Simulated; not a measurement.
**SrLi₂Nb₂O₇: reading a single point**

```
CELL_PARAMETERS angstrom
-2.82545 2.82919 0.00000
2.82545 0.00000 9.09727
2.82545 2.82919 0.00000
ATOMIC_POSITIONS crystal
O 0.28550 0.57100 0.71450
O 0.71450 0.42900 0.28550
Sr 0.00000 0.00000 0.00000
O 0.50000 0.00000 0.50000
Nb 0.38456 0.76912 0.61544
Nb 0.61544 0.23088 0.38456
Li 0.25000 0.50000 0.25000
Li 0.75000 0.50000 0.75000
O 0.10730 0.21460 0.39270
O 0.39270 0.78540 0.10730
O 0.89270 0.78540 0.60730
O 0.60730 0.21460 0.89270
```

Method: r2SCAN, no spin polarisation; PAW, plane waves to 500 eV, 6×6×6 Γ-centred mesh, fermi-dirac occupations (width 0.1 eV), atoms fixed.

Which atom feels the largest force, and which way?

The largest is on O1 (and as large on other atoms): 2.33 eV/Å, components (0.00, 0.00, -2.33). It makes 180° with the line to a nearest neighbour, Nb5 at 1.80 Å, pointing away from it.

Which orbitals make up the band edges?

Within 0.7 eV of the edges, the states project mainly on O p (98 %) below the gap and on Nb d (90 %) above it.

Is it stable against the elements?

-2.90 eV an atom against the elements' usual phases (free molecules for gases, crystals otherwise, with no correction for O₂ or N₂), so it is bound against them; other compounds may still compete. Relaxing would lower it.

What is the band gap?

The gap is 2.14 eV, indirect (the least direct gap found is 2.59 eV).

Origin: a database entry at a rescaled volume. Caveats: forces this large suggest misplaced atoms in the database entry; atoms or cell far from equilibrium.

Cost: the run behind this (12 atoms in its input) took 62 s of wall time on one thread (processor not recorded). Launch command: `dft run input.yaml --threads 1 --pin off --max-ram 2560MiB --backend cpu --events-out ev --progress --plain --runs-dir out`. The program was a development build.
